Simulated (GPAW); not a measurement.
Crystal: Ti2O.

```
Ti O
1.0
     2.91940    0.00000    0.00000
    -1.45970    2.52827    0.00000
     0.00000    0.00000    4.71300
Ti O
2 1
Direct
  0.33333 0.66667 0.72126
  0.66667 0.33333 0.27874
  0.00000 0.00000 0.00000
```

Program: GPAW 26.7.0. Alike in all runs: task band structure; no spin polarisation; cell as given; k mesh 10 × 10 × 6; cutoff (eV) 800; smearing fermi-dirac 0.05 eV.

Order these runs on this cell by their pressure, lowest first.
A. level LDA; potentials or basis the program's PAW data sets (release 1.2.1) made for this functional, pw
B. level RPBE; potentials or basis the program's PAW data sets (release 1.2.1) made for this functional, pw
C. level PBEsol; potentials or basis PAW data sets generated in the run's folder for this functional, pw

A (-1.0 GPa), C (5.3 GPa), B (17.3 GPa).

Runs at the PBE level aren't shown here.

Timing: 3 timed runs behind this (inputs of 3 atoms) took 1.8 min of wall time each, on one thread of Arm Neoverse V2. The hosts were shared, so the times are rough.
